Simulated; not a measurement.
**TbAs polymorphs, one row open**

Level of theory: DFT PBE, scalar-relativistic, plane waves, PAW, and for the lanthanide a 4f-in-core norm-conserving potential. Settings: cutoff 690 eV, Γ-centred meshes spaced at most about 0.3 Å⁻¹, and about 0.25 Å⁻¹ or finer for metals (2π included), Gaussian smearing. No spin polarisation.

All energies are static (0 K, no zero-point motion). Rows are sorted by volume; energies count from the lowest form computed. Coordination counts As atoms around Tb (those within 1.25 times the shortest such distance or 1.15 times the sum of covalent radii, 1.27 where that leaves under three; a plus sign parts nearer from farther groups).

| row | form | source | atoms | coordination | V (Å³/atom) | gap on mesh (eV) | ΔE (meV/atom) |
| --- | --- | --- | --- | --- | --- | --- | --- |
| 1 | tetragonally distorted caesium chloride type, P4/mmm | invented | 2 | Tb 8 | 22.5 | 0 | 485 |
| 2 | Cmmm | invented | 2 | Tb 4+4 | 23.7 | 0 | ? |
| 3 | Cmcm | invented | 4 | Tb 5+2 | 24.1 | 0 | 222 |
| 4 | rock salt type, Fm-3m | COD | 2 | Tb 6 | 24.9 | 0 | 0 |
| 5 | tungsten carbide type, P-6m2 | invented | 2 | Tb 6 | 25.8 | 0 | 303 |
| 6 | zinc blende type, F-43m | invented | 2 | Tb 4 | 34.2 | 1.56 | 539 |

The cell of row 2:

```cif
data_structure
_symmetry_space_group_name_H-M 'P 1'
_symmetry_Int_Tables_number 1
_cell_length_a 3.6060
_cell_length_b 3.6060
_cell_length_c 3.7665
_cell_angle_alpha 90.000
_cell_angle_beta 90.000
_cell_angle_gamma 104.652
_cell_volume 47.38
loop_
_atom_site_label
_atom_site_type_symbol
_atom_site_fract_x
_atom_site_fract_y
_atom_site_fract_z
_atom_site_occupancy
Tb1 Tb 0.50000 0.50000 0.50000 1
As1 As 0.00000 0.00000 0.00000 1
```

Q: Estimate the missing energy, and say where the row ranks.

A: 0.41 eV/atom, which puts it above row 5 and below row 1. Counting As atoms around Tb, row 2 has Tb 4+4 and the lowest form (row 4) has Tb 6.

The lowest form is a structure that the Crystallography Open Database (COD) lists.

Kohn–Sham gaps at this level usually fall short of measured ones. Cells relaxed within their symmetry can be saddle points. Some structure types and database cells were kept out of the candidates from the start, so a known form may be missing.

The lanthanide is trivalent by construction, without f bands, f moments or other valences.
